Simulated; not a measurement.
Space group I4mm (No. 107). a = 3.567 Å, b = 3.567 Å, c = 5.742 Å, α = 90.00°, β = 90.00°, γ = 90.00°
```tsv
atom	site	symmetry	x	y	z
Ge	2a	4mm	0.0000	0.0000	0.0036
P	2a	4mm	0.0000	0.0000	0.4234
```

Equation of state of this GeP structure (not necessarily the ground state), with shape and atoms relaxed at each volume where symmetry leaves them free. It has no gap at any of these volumes. These are results of an electronic-structure code, DFT PBE, scalar-relativistic, plane waves, PAW, not measurements.

Cutoff 420 eV; k points 16×16×16 on the computed 2-atom cell (Γ-centred); Gaussian smearing, width 0.10 eV; no spin polarisation.

```tsv
V (Å³/atom)	E − E(largest V) (meV/atom)	P (GPa)
16.069	42.43	12.76
16.617	6.06	8.66
17.165	-17.48	5.30
17.712	-30.53	2.43
18.260	-34.52	0.01
18.808	-31.02	-1.99
19.356	-21.27	-3.69
20.086	0.00	-5.60
```

Fit a third-order Birch–Murnaghan equation to E(V).

V0 = 18.26 Å³/atom, B0 = 73 GPa, B0' = 4.8.

Cost: 8 of the runs behind this (inputs of 2 atoms) took 27 s to 2.5 min of wall time each (median 2 min), on 1 to 4 threads of Intel Xeon at 2.3 GHz (where recorded). Some hosts were shared, and the program was a development build.
